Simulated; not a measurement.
# TiPd under changes of volume

One of the cells (15.313 Å³/atom); the others are scaled copies at fixed shape and fractional positions:

```
CELL_PARAMETERS angstrom
2.81471 0.00000 0.00000
0.00000 2.81471 0.00000
0.00000 0.00000 3.86576
ATOMIC_POSITIONS crystal
Pd 0.50000 0.50000 0.50000
Ti 0.00000 0.00000 0.00000
```

The cell comes from a database or a generator and needn't be the stable form of this composition.

- Program: an electronic-structure code
- Functional: PBEsol
- Potentials or basis: built-in PAW
- Cutoff: 420 eV (not typed: the program's choice for these potentials)
- k mesh: 9 × 9 × 7
- Occupations: fermi-dirac, width 0.05 eV
- Spin: no spin polarisation

```csv
volume (Å³/atom),energy over the lowest point (meV/atom),pressure (GPa)
14.395,11.78,7.3
14.701,2.12,3.1
15.007,0.00,-0.7
15.313,4.62,-4.0
15.620,15.26,-7.0
15.926,?,?
16.232,52.06,-12.0
```

Problem. What does the run at 15.926 Å³/atom give?

Solution. Energy over the lowest point 31.27 meV/atom; pressure -9.6 GPa.

Worked out: A Birch-Murnaghan fit of order 3 (a polynomial in V^(-2/3)) to the other rows has its minimum at 14.95 Å³/atom with B0 = V·E''(V) = 176 GPa and B' = 4.5 at fixed shape and positions, which overstates the stiffness. It gives 31.27 meV/atom at 15.926 Å³/atom, against the run's 31.27, and -dE/dV = -9.7 GPa, against -9.6.

Energies are extrapolated to zero smearing.

Caveats: the PAW data sets come from PBE, with cores solved anew for the run's functional, which leaves a small shift of forces and pressure.

Timing: 7 timed runs behind this (PBEsol single point; inputs of 2 atoms) took 1.4 to 2 s of wall time each (median 1.9 s), on one thread of Intel Xeon at 2.3 GHz. Launch command: `dft run input.yaml --threads 1 --pin off --max-ram 3584MiB --backend cpu --events-out ev --progress --plain --runs-dir out`. The hosts were shared, and the program was a development build.
